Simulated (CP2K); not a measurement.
InCo3N:

```xyz
5
Lattice="3.8271 0.0000 0.0000 0.0000 3.8271 0.0000 0.0000 0.0000 3.8271" Properties=species:S:1:pos:R:3 pbc="T T T"
In    0.0000    0.0000    0.0000
Co    0.0000    1.9136    1.9136
Co    1.9136    0.0000    1.9136
Co    1.9136    1.9136    0.0000
N     1.9136    1.9136    1.9136
```

The cell comes from a database or a generator and needn't be the stable form of this composition.

Base run:

| Quantity | Value |
| --- | --- |
| Program | CP2K 2026.2 |
| Functional | LDA |
| Potentials or basis | POTENTIAL_UZH In GTH-PBE-q13, Co GTH-PBE-q17, N GTH-PBE-q5; DZVP-MOLOPT-PBE-GTH basis |
| Density cutoff | 17007 eV |
| k mesh | 7 × 7 × 7 |
| Occupations | fermi-dirac, width 0.05 eV |
| Spin | collinear spin, ferromagnetic start |
| Starting moments | [0.0, 2.0, 2.0, 2.0, 0.0] μB |

Its results: pressure -9.4 GPa; site moments In -0.14; Co +0.93; N +0.09 μB.

Q: After a change of settings the same cell gave: pressure -1.8 GPa; site moments In -0.15; Co +0.96; N +0.10 μB. Which change was it?
A. functional from LDA to vdW-DF-cx
B. functional from LDA to OLYP
C. functional from LDA to PBEsol

A: A.

Caveats: the potentials were made for another functional, which shifts forces and pressure; the basis of atomic orbitals isn't converged, which shifts pressures, moduli and gaps.

Runs at the PBE level aren't shown here.

Time and hardware: 5 timed runs behind this (inputs of 5 atoms) needed 4 to 7.5 min of wall time each (median 6.7 min), on one thread of Arm Neoverse V1. Among them: LDA band structure, 4 min; vdW-DF-cx single point, 4.8 min; OLYP single point, 7.1 min; PBEsol band structure, 7.5 min. Each time covers all that its run computed. The hosts were shared with other jobs.
